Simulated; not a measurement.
**SiC with Mn replacing Si: which input changes reach the field gradients?**

Cell: a supercell of SiC (space group P6_3mc) built from an entry of the Crystallography Open Database (COD), with the ions relaxed around the defect (PBE).

```xyz
48
Lattice="6.1900 0.0000 0.0000 -3.0950 5.3607 0.0000 0.0000 0.0000 15.1700" Properties=species:S:1:pos:R:3 pbc="T T T"
Si    0.0018   -0.0052    1.8878
Si   -1.5519    2.6857    1.8880
Si    3.0970    0.0020    1.9050
Si    1.5560    2.6860    1.8885
Si    0.0017    0.0019    9.4918
Si   -1.5456    2.6819    9.4918
Si    3.0966    0.0016    9.4534
Si    1.5489    2.6819    9.4918
Si    0.0018    1.7887    4.4202
Si   -1.5433    4.4704    4.4305
Si    3.0968    1.7859    4.4305
Si    1.5469    4.4704    4.4305
Si    1.5404    0.9001   12.0134
Si    0.0015    3.5654   12.0134
Si    4.6526    0.9000   12.0131
Si    3.0966    3.5755   12.0306
Mn    0.0025    1.7894   14.4777
Si   -1.5560    4.4631   14.5584
Si    3.0969    1.8002   14.5584
Si    1.5593    4.4634   14.5583
Si    1.5478    0.8960    6.9476
Si    0.0017    3.5739    6.9476
Si    4.6457    0.8960    6.9477
Si    3.0967    3.5755    6.9515
C     0.0017   -0.0743    0.0417
C    -1.6120    2.7203    0.0419
C     3.0967    0.0017    0.0077
C     1.6159    2.7205    0.0423
C     0.0017    0.0008    7.5827
C    -1.5465    2.6825    7.5827
C     3.0967    0.0017    7.5569
C     1.5500    2.6825    7.5826
C     0.0020    1.7888    2.5427
C    -1.5405    4.4721    2.5598
C     3.0970    1.7829    2.5599
C     1.5444    4.4721    2.5599
C     1.5654    0.8858   10.0888
C     0.0017    3.5942   10.0888
C     4.6279    0.8857   10.0887
C     3.0966    3.5755   10.1168
C     0.0014    1.7884   12.4584
C    -1.5444    4.4698   12.6372
C     3.0966    1.7868   12.6373
C     1.5476    4.4697   12.6373
C     1.5463    0.8969    5.0675
C     0.0018    3.5721    5.0675
C     4.6473    0.8970    5.0675
C     3.0968    3.5756    5.0661
```

Atoms are numbered from 1 in the order listed; like atoms form one site, named after its first atom.

Reference run. Method: Kohn–Sham DFT, PBE, plane waves and PAW, scalar-relativistic, collinear spin, 420 eV cutoff, Γ-centred 4×4×2 k-points, Fermi–Dirac smearing 0.01 eV, cell charge -2. Start moments as typed (μB): 5 on each Mn, none on the rest.

It gives V_zz (10²¹ V/m²) Mn -2.92 (η 0.01), Si1 -2.05 (η 0.03), C41 -1.27 (η 0.00), among others. Each of these runs changes the input as listed (caps on SCF iterations aside):

A. hamiltonian.hubbard: not typed → {sites: [{species: Mn, l: d, u_eff: 20.0}]}
B. scf.occupations.method: fermi_dirac → methfessel_paxton; scf.occupations.width: 0.01 → 0.3; scf.mixing.algorithm: not typed → broyden; scf.mixing.beta: not typed → 0.1; scf.mixing.ndim: not typed → 2

Q: Which of these changes matter for the gradients?

A: 

```csv
run,Mn V_zz (η),Si1 V_zz (η),C41 V_zz (η),"largest change of a gradient tensor, all atoms",note
A,0.058 (0.13),-2.61 (0.08),-1.71 (0.00),2.97,converged; absolute moment 4.6 → 5.5 μB
B,-2.94 (0.01),-2.10 (0.04),-1.31 (0.00),0.06,converged
```

Run A moves them most, on Mn (V_zz from -2.92 to 0.058); against its own size the tensor moves most on C25 among sites above 0.3 (by 1.06, V_zz from -0.88 to -1.91). Run A holds an enormous U, so its numbers aren't properties of the crystal.

In run B the shift comes from scf.occupations: the other keys steer the path to self-consistency or leave the density as it is.

On the reference run: The defect repeats with the cell of 48 atoms, so it feels its images: sites between two images don't show the values beside a lone defect, and zeros or small values of η there can come from the images' arrangement. C and Si carry a gradient in the pure host already, so the values there aren't the defect's effect alone. The centre was started off its lattice site, so that it could distort. A uniform background compensates the cell's charge. The defect cell has no gap above 0.1 eV on its mesh, so the values can hang on the smearing and the k-mesh.

Timing: 3 timed runs behind this (inputs of 48 atoms) took 93 s to 4.6 min of wall time each, on 4 threads of Intel Xeon 6975P-C (Granite Rapids). Launch command: `dft run input.yaml --threads 4 --pin off --max-ram 10240MiB --backend cpu --events-out ev --progress --plain --runs-dir out`. The machines were shared, and the program was a development build.
